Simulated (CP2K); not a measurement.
# AsRu (Pnma) in CP2K: equation of state

Aim: energy against volume of AsRu in PBEsol, for its equilibrium volume and stiffness.

Everything below comes from runs of CP2K 2026.2. Logs are shortened: lines on timing, memory, paths and dates and some standing lists are left out, and cuts for length are marked.

## Step 1: Starting point

Symmetry: Pnma, No. 62, orthorhombic system. The conventional cell has a = 5.732 Å, b = 3.343 Å, c = 6.369 Å, α = 90.00°, β = 90.00°, γ = 90.00°. Ru (site symmetry m) is surrounded by 6 As at 2.44 to 2.60 Å. As (site symmetry m) is surrounded by 6 Ru at 2.44 to 2.60 Å.

The cell is a database's computed one.

## Step 2: Single point, PBEsol, 15.25 Å³/atom

Input file asru_eos.inp:

```
&GLOBAL
  PROJECT asru_eos
  RUN_TYPE ENERGY_FORCE
  PRINT_LEVEL LOW
&END GLOBAL
&FORCE_EVAL
  METHOD QS
  STRESS_TENSOR ANALYTICAL
  &DFT
    BASIS_SET_FILE_NAME BASIS_MOLOPT_UZH
    POTENTIAL_FILE_NAME POTENTIAL_UZH
    &MGRID
      CUTOFF 450
      REL_CUTOFF 60
      NGRIDS 5
    &END MGRID
    &QS
      METHOD GPW
      EPS_DEFAULT 1.0E-10
    &END QS
    &KPOINTS
      SCHEME MONKHORST-PACK 5 8 4
      GAMMA_CENTERED T
      SYMMETRY T
      SYMMETRY_BACKEND SPGLIB
    &END KPOINTS
    &SCF
      SCF_GUESS ATOMIC
      EPS_SCF 1.0E-6
      MAX_SCF 100
      ADDED_MOS 34
      CHOLESKY OFF
      EPS_EIGVAL 1.0E-7
      &DIAGONALIZATION ON
        ALGORITHM STANDARD
      &END DIAGONALIZATION
      &MIXING ON
        METHOD BROYDEN_MIXING
        ALPHA 0.4
        BETA 1.5
        NBUFFER 8
      &END MIXING
      &SMEAR ON
        METHOD FERMI_DIRAC
        ELECTRONIC_TEMPERATURE 580.23
      &END SMEAR
    &END SCF
    &XC
      &XC_FUNCTIONAL
        &GGA_X_PBE_SOL
        &END GGA_X_PBE_SOL
        &GGA_C_PBE_SOL
        &END GGA_C_PBE_SOL
      &END XC_FUNCTIONAL
    &END XC
    &PRINT
      &KPOINTS ON
      &END KPOINTS
      &MULLIKEN ON
      &END MULLIKEN
      &MO ON
        ENERGIES T
        OCCUPATION_NUMBERS T
        &EACH
          QS_SCF 0
        &END EACH
        ADD_LAST NUMERIC
      &END MO
    &END PRINT
  &END DFT
  &SUBSYS
    &CELL
      A 5.7315034000 0.0000000000 0.0000000000
      B 0.0000000000 3.3427781800 0.0000000000
      C 0.0000000000 0.0000000000 6.3686909200
      PERIODIC XYZ
    &END CELL
    &COORD
      SCALED
      Ru  0.0054291100 0.7500000000 0.2044635600
      Ru  0.9945708900 0.2500000000 0.7955364400
      Ru  0.5054291100 0.7500000000 0.2955364400
      Ru  0.4945708900 0.2500000000 0.7044635600
      As  0.8037798500 0.7500000000 0.5699048100
      As  0.1962201500 0.2500000000 0.4300951900
      As  0.3037798500 0.7500000000 0.9300951900
      As  0.6962201500 0.2500000000 0.0699048100
    &END COORD
    &KIND Ru
      BASIS_SET TZVP-MOLOPT-PBE-GTH-q16
      POTENTIAL GTH-PBE-q16
    &END KIND
    &KIND As
      BASIS_SET TZVP-MOLOPT-PBE-GTH-q5
      POTENTIAL GTH-PBE-q5
    &END KIND
    &PRINT
      &ATOMIC_COORDINATES ON
      &END ATOMIC_COORDINATES
      &CELL ON
      &END CELL
      &SYMMETRY ON
      &END SYMMETRY
    &END PRINT
  &END SUBSYS
  &PRINT
    &FORCES ON
    &END FORCES
    &STRESS_TENSOR ON
    &END STRESS_TENSOR
  &END PRINT
&END FORCE_EVAL
```

Potentials or basis: POTENTIAL_UZH Ru GTH-PBE-q16, As GTH-PBE-q5; TZVP-MOLOPT-PBE-GTH basis.

Launch:

```sh
$ OMP_NUM_THREADS=1 mpirun -n 3 cp2k.psmp -i asru_eos.inp -o asru_eos.out
```

asru_eos.out:

```text

 CP2K| version string:                                       CP2K version 2026.2
 CP2K| Input file name                                              asru_eos.inp

 GLOBAL| Force Environment number                                              1
 GLOBAL| Basis set file name                                    BASIS_MOLOPT_UZH
 GLOBAL| Potential file name                                       POTENTIAL_UZH
 GLOBAL| MM Potential file name                                     MM_POTENTIAL
 GLOBAL| Coordinate file name                                      __STD_INPUT__
 GLOBAL| Method name                                                        CP2K
 GLOBAL| Project name                                                   asru_eos
 GLOBAL| Run type                                                   ENERGY_FORCE
 GLOBAL| FFT library                                                       FFTW3
 GLOBAL| Diagonalization library                                       ScaLAPACK
 GLOBAL| Cholesky decomposition library                                ScaLAPACK
 GLOBAL| DGEMM library                                                      BLAS
 GLOBAL| Direct generalized diagonalization requested                          F
 GLOBAL| Matrix multiplication library                                 ScaLAPACK
 GLOBAL| Global print level                                                  LOW
 GLOBAL| Total number of message passing processes                             3
 GLOBAL| Number of threads for this process                                    1
 GLOBAL| CPU model name                                                  UNKNOWN

 CELL| Volume [angstrom^3]:                                           122.018670
 CELL| Vector a [angstrom]:       5.732     0.000     0.000   |a| =     5.731503
 CELL| Vector b [angstrom]:       0.000     3.343     0.000   |b| =     3.342778
 CELL| Vector c [angstrom]:       0.000     0.000     6.369   |c| =     6.368691
 CELL| Angle (b,c), alpha [degree]:                                    90.000000
 CELL| Angle (a,c), beta  [degree]:                                    90.000000
 CELL| Angle (a,b), gamma [degree]:                                    90.000000
 CELL| Numerically orthorhombic:                                             YES
 CELL| Periodicity                                                           XYZ

 CELL_REF| Volume [angstrom^3]:                                       122.018670
 CELL_REF| Vector a [angstrom     5.732     0.000     0.000   |a| =     5.731503
 CELL_REF| Vector b [angstrom     0.000     3.343     0.000   |b| =     3.342778
 CELL_REF| Vector c [angstrom     0.000     0.000     6.369   |c| =     6.368691
 CELL_REF| Angle (b,c), alpha [degree]:                                90.000000
 CELL_REF| Angle (a,c), beta  [degree]:                                90.000000
 CELL_REF| Angle (a,b), gamma [degree]:                                90.000000
 CELL_REF| Numerically orthorhombic:                                         YES
 CELL_REF| Periodicity                                                       XYZ

[... 9 lines left out ...]

  Total number of            - Atomic kinds:                                   2
                             - Atoms:                                          8
                             - Shell sets:                                     8
                             - Shells:                                        72
                             - Primitive Cartesian functions:                 44
                             - Cartesian basis functions:                    236
                             - Spherical basis functions:                    208

  Maximum angular momentum of- Orbital basis functions:                        3
                             - Local part of the GTH pseudopotential:          2
                             - Non-local part of the GTH pseudopotential:      4

 MODULE QUICKSTEP: ATOMIC COORDINATES IN ANGSTROM

[... 31 lines left out ...]
  Core density on regular grids:               83.9999999927       -0.0000000073
  Total charge density on r-space grids:       -0.0000000070
  Total charge density g-space grids:          -0.0000000070

  Overlap energy of the core charge distribution:               0.00000000093693
  Self energy of the core charge distribution:               -740.27462429530749
  Core Hamiltonian energy:                                    173.40659330354350
  Hartree energy:                                             211.78210436413957
  Exchange-correlation energy:                                -46.57298127571757
  Electronic entropic energy:                                  -0.00197412526209
  Fermi energy:                                                 0.47522518722073

  Total energy:                                              -401.66088202741093
  Total energy (extrapolated to T->0):                       -401.65989496477988

 MO| EIGENVALUES AND OCCUPATION NUMBERS FOR K POINT 1
 MO|
 MO|  Index      Eigenvalue [a.u.]        Eigenvalue [eV]             Occupation
 MO|      1              -2.182546             -59.390091               2.000000
 MO|      2              -2.182450             -59.387472               2.000000
 MO|      3              -2.182262             -59.382379               2.000000
 MO|      4              -2.182163             -59.379677               2.000000
 MO|      5              -1.090717             -29.679929               2.000000
 MO|      6              -1.090534             -29.674949               2.000000
[... 1134 lines left out ...]
 MO|     75               1.218717              33.162974               0.000000
 MO|     76               1.218717              33.162980               0.000000
 MO| Sum:                                                              83.848943
 MO| E(Fermi):            0.475225 a.u.         12.931535 eV

 [... the levels of further k-points ...]

 !-----------------------------------------------------------------------------!
                     Mulliken Population Analysis

 #  Atom  Element  Kind  Atomic population                           Net charge
       1     Ru       1         16.745011                             -0.745011
       2     Ru       1         16.745011                             -0.745011
       3     Ru       1         16.745012                             -0.745012
       4     Ru       1         16.745011                             -0.745011
       5     As       2          4.254987                              0.745013
       6     As       2          4.254987                              0.745013
       7     As       2          4.254990                              0.745010
       8     As       2          4.254990                              0.745010
 # Total charge                             84.000000                  0.000000

 !-----------------------------------------------------------------------------!

 ENERGY| Total FORCE_EVAL ( QS ) energy [hartree]           -401.660886460310735

 FORCES| Atomic forces [hartree/bohr]
 FORCES|   Atom     x               y               z               |f|
 FORCES|      1 -3.01508756E-03  7.75976852E-06 -4.08666536E-03   5.07854772E-03
 FORCES|      2  3.01509028E-03 -7.75972769E-06  4.08666910E-03   5.07855235E-03
 FORCES|      3 -3.00010622E-03  1.53847781E-05  4.09724291E-03   5.07821558E-03
 FORCES|      4  3.00010964E-03 -1.53840351E-05 -4.09724583E-03   5.07821996E-03
 FORCES|      5 -1.87353205E-04  9.25615248E-08 -8.10337101E-04   8.31713563E-04
 FORCES|      6  1.87350038E-04 -9.31457239E-08  8.10326982E-04   8.31702990E-04
 FORCES|      7 -1.87578917E-04  8.94359609E-07  8.09880459E-04   8.31320040E-04
 FORCES|      8  1.87575942E-04 -8.94558665E-07 -8.09871158E-04   8.31310307E-04
 FORCES| Sum     1.60621863E-12  5.33032111E-13  1.58410438E-12
 FORCES| Total atomic force                                       2.31806993E-12

 STRESS| Analytical stress tensor [bar]
 STRESS|                        x                   y                   z
 STRESS|      x        1.80358161472E+03  -6.77534290147E-02  -2.05437801188E-02
 STRESS|      y       -6.77534290147E-02   3.61753076425E+03  -3.27039313041E-01
 STRESS|      z       -2.05437801188E-02  -3.27039313041E-01   1.68240337081E+04
 STRESS| 1/3 Trace                                             7.41504869570E+03
 STRESS| Determinant                                           1.09768609160E+11

 STRESS| Eigenvectors and eigenvalues of the analytical stress tensor [bar]
 STRESS|                        1                   2                   3
 STRESS| Eigenvalues   1.80358161216E+03   3.61753075868E+03   1.68240337163E+04
 STRESS|      x           0.999999999301     -0.000037351619     -0.000001367609
 STRESS|      y           0.000037351585      0.999999998996     -0.000024763499
 STRESS|      z           0.000001368534      0.000024763448      0.999999999692
```

It took 47 s on 3 MPI ranks of Arm Neoverse V2, shared host.

What came out:

```yaml
Free_energy: -10929.7486 eV
Pressure: 0.7 GPa
Largest_force: 0.261 eV/Å
Band_gap_on_the_k_mesh: none (metal or under the smearing width)
Mulliken_charges: Ru -0.75; As +0.75 e
```

Caveat: Mulliken charges move with the basis; the potentials were made for another functional, which shifts forces and pressure; the basis of atomic orbitals isn't converged, which shifts pressures, moduli and gaps.

## Step 3: Single point, PBEsol, 14.95 Å³/atom (volume scaled by 0.98)

asru_eos.inp: that of step 2 with these lines changed.

```diff
@@ -11,2 +11,3 @@
     POTENTIAL_FILE_NAME POTENTIAL_UZH
+    WFN_RESTART_FILE_NAME previous-RESTART.kp
     &MGRID
@@ -27,3 +28,3 @@
     &SCF
-      SCF_GUESS ATOMIC
+      SCF_GUESS RESTART
       EPS_SCF 1.0E-6
@@ -72,5 +73,5 @@
     &CELL
-      A 5.7315034000 0.0000000000 0.0000000000
-      B 0.0000000000 3.3427781800 0.0000000000
-      C 0.0000000000 0.0000000000 6.3686909200
+      A 5.6930357752 0.0000000000 0.0000000000
+      B 0.0000000000 3.3203427511 0.0000000000
+      C 0.0000000000 0.0000000000 6.3259467400
       PERIODIC XYZ
```

Potentials or basis: POTENTIAL_UZH Ru GTH-PBE-q16, As GTH-PBE-q5; TZVP-MOLOPT-PBE-GTH basis.

Launch:

```sh
$ OMP_NUM_THREADS=1 mpirun -n 3 cp2k.psmp -i asru_eos.inp -o asru_eos.out
```

It took 38 s on 3 MPI ranks of Arm Neoverse V2, shared host.

It converged, with:

| Quantity | Value |
| --- | --- |
| Free energy | -10929.7036 eV |
| Pressure | 5.2 GPa |
| Largest force | 0.342 eV/Å |
| Band gap on the k mesh | none (metal or under the smearing width) |
| Mulliken charges | Ru -0.76; As +0.76 e |

Caveat: Mulliken charges move with the basis; the potentials were made for another functional, which shifts forces and pressure; the basis of atomic orbitals isn't converged, which shifts pressures, moduli and gaps.

## Step 4: Single point, PBEsol, 15.56 Å³/atom (volume scaled by 1.02)

asru_eos.inp: that of step 3 with these lines changed.

```diff
@@ -73,5 +73,5 @@
     &CELL
-      A 5.6930357752 0.0000000000 0.0000000000
-      B 0.0000000000 3.3203427511 0.0000000000
-      C 0.0000000000 0.0000000000 6.3259467400
+      A 5.7694614824 0.0000000000 0.0000000000
+      B 0.0000000000 3.3649164290 0.0000000000
+      C 0.0000000000 0.0000000000 6.4108689102
       PERIODIC XYZ
```

Launch:

```sh
$ OMP_NUM_THREADS=1 mpirun -n 3 cp2k.psmp -i asru_eos.inp -o asru_eos.out
```

Run time: 36 s. Hardware: 3 MPI ranks of Arm Neoverse V2, shared host.

Results (log left out):

```
Free energy            : -10929.7287 eV
Pressure               : -3.3 GPa
Largest force          : 0.187 eV/Å
Band gap on the k mesh : none (metal or under the smearing width)
Mulliken charges       : Ru -0.73; As +0.73 e
```

Caveat: Mulliken charges move with the basis; the potentials were made for another functional, which shifts forces and pressure; the basis of atomic orbitals isn't converged, which shifts pressures, moduli and gaps.

## Step 5: Single point, PBEsol, 14.64 Å³/atom (volume scaled by 0.96)

asru_eos.inp: that of step 4 with these lines changed.

```diff
@@ -73,5 +73,5 @@
     &CELL
-      A 5.7694614824 0.0000000000 0.0000000000
-      B 0.0000000000 3.3649164290 0.0000000000
-      C 0.0000000000 0.0000000000 6.4108689102
+      A 5.6540411557 0.0000000000 0.0000000000
+      B 0.0000000000 3.2975999637 0.0000000000
+      C 0.0000000000 0.0000000000 6.2826169778
       PERIODIC XYZ
```

Launch:

```sh
$ OMP_NUM_THREADS=1 mpirun -n 3 cp2k.psmp -i asru_eos.inp -o asru_eos.out
```

It took 37 s on 3 MPI ranks of Arm Neoverse V2, shared host.

It converged, with:

- Free energy: -10929.5860 eV
- Pressure: 10.3 GPa
- Largest force: 0.431 eV/Å
- Band gap on the k mesh: none (metal or under the smearing width)
- Mulliken charges: Ru -0.77; As +0.77 e

Caveat: Mulliken charges move with the basis; the potentials were made for another functional, which shifts forces and pressure; the basis of atomic orbitals isn't converged, which shifts pressures, moduli and gaps.

## Step 6: Single point, PBEsol, 15.86 Å³/atom (volume scaled by 1.04)

asru_eos.inp: that of step 5 with these lines changed.

```diff
@@ -73,5 +73,5 @@
     &CELL
-      A 5.6540411557 0.0000000000 0.0000000000
-      B 0.0000000000 3.2975999637 0.0000000000
-      C 0.0000000000 0.0000000000 6.2826169778
+      A 5.8069265677 0.0000000000 0.0000000000
+      B 0.0000000000 3.3867671480 0.0000000000
+      C 0.0000000000 0.0000000000 6.4524990956
       PERIODIC XYZ
```

Potentials or basis: POTENTIAL_UZH Ru GTH-PBE-q16, As GTH-PBE-q5; TZVP-MOLOPT-PBE-GTH basis.

Launch:

```sh
$ OMP_NUM_THREADS=1 mpirun -n 3 cp2k.psmp -i asru_eos.inp -o asru_eos.out
```

Wall time 40 s (3 MPI ranks of Arm Neoverse V2, shared host).

The run converged. Its results:

* Free energy: -10929.6513 eV
* Pressure: -6.8 GPa
* Largest force: 0.122 eV/Å
* Band gap on the k mesh: none (metal or under the smearing width)
* Mulliken charges: Ru -0.72; As +0.72 e

Caveat: Mulliken charges move with the basis; the potentials were made for another functional, which shifts forces and pressure; the basis of atomic orbitals isn't converged, which shifts pressures, moduli and gaps.

## Step 7: Single point, PBEsol, 14.34 Å³/atom (volume scaled by 0.94)

asru_eos.inp: that of step 6 with these lines changed.

```diff
@@ -73,5 +73,5 @@
     &CELL
-      A 5.8069265677 0.0000000000 0.0000000000
-      B 0.0000000000 3.3867671480 0.0000000000
-      C 0.0000000000 0.0000000000 6.4524990956
+      A 5.6145011127 0.0000000000 0.0000000000
+      B 0.0000000000 3.2745390696 0.0000000000
+      C 0.0000000000 0.0000000000 6.2386811559
       PERIODIC XYZ
```

Launch:

```sh
$ OMP_NUM_THREADS=1 mpirun -n 3 cp2k.psmp -i asru_eos.inp -o asru_eos.out
```

Wall time 39 s (3 MPI ranks of Arm Neoverse V2, shared host).

It converged, with:

- Free energy: -10929.3865 eV
- Pressure: 16.0 GPa
- Largest force: 0.529 eV/Å
- Band gap on the k mesh: none (metal or under the smearing width)
- Mulliken charges: Ru -0.78; As +0.78 e

Caveat: Mulliken charges move with the basis; the potentials were made for another functional, which shifts forces and pressure; the basis of atomic orbitals isn't converged, which shifts pressures, moduli and gaps.

## Step 8: Single point, PBEsol, 16.17 Å³/atom (volume scaled by 1.06)

asru_eos.inp: that of step 7 with these lines changed.

```diff
@@ -73,5 +73,5 @@
     &CELL
-      A 5.6145011127 0.0000000000 0.0000000000
-      B 0.0000000000 3.2745390696 0.0000000000
-      C 0.0000000000 0.0000000000 6.2386811559
+      A 5.8439143584 0.0000000000 0.0000000000
+      B 0.0000000000 3.4083394948 0.0000000000
+      C 0.0000000000 0.0000000000 6.4935989241
       PERIODIC XYZ
```

Launch:

```sh
$ OMP_NUM_THREADS=1 mpirun -n 3 cp2k.psmp -i asru_eos.inp -o asru_eos.out
```

Run time: 41 s. Hardware: 3 MPI ranks of Arm Neoverse V2, shared host.

The run converged. Its results:

```
Free energy            : -10929.5227 eV
Pressure               : -10.0 GPa
Largest force          : 0.139 eV/Å
Band gap on the k mesh : none (metal or under the smearing width)
Mulliken charges       : Ru -0.71; As +0.71 e
```

Caveat: Mulliken charges move with the basis; the potentials were made for another functional, which shifts forces and pressure; the basis of atomic orbitals isn't converged, which shifts pressures, moduli and gaps.

## Step 9: Equation of state, PBEsol

Potentials or basis: POTENTIAL_UZH Ru GTH-PBE-q16, As GTH-PBE-q5; TZVP-MOLOPT-PBE-GTH basis.

No new run: the results of the series are fitted here.

What came out:

| Item | Value |
| --- | --- |
| Equilibrium volume | 15.31 Å³/atom |
| Bulk modulus at fixed shape and positions | 209 GPa |
| Pressure derivative of the bulk modulus | 4.9 |

Energy against volume, from the lowest point:
```
volume (Å³/atom)  energy (meV/atom)
          14.337              45.26
          14.642              20.33
          14.947               5.62
          15.252               0.00
          15.557               2.48
          15.862              12.16
          16.167              28.23
```

Caveat: the cell was scaled at fixed shape and fractional positions, which overstates the stiffness of a crystal with free parameters, most of all of layers and chains; the potentials were made for another functional, which shifts forces and pressure; the basis of atomic orbitals isn't converged, which shifts pressures, moduli and gaps.
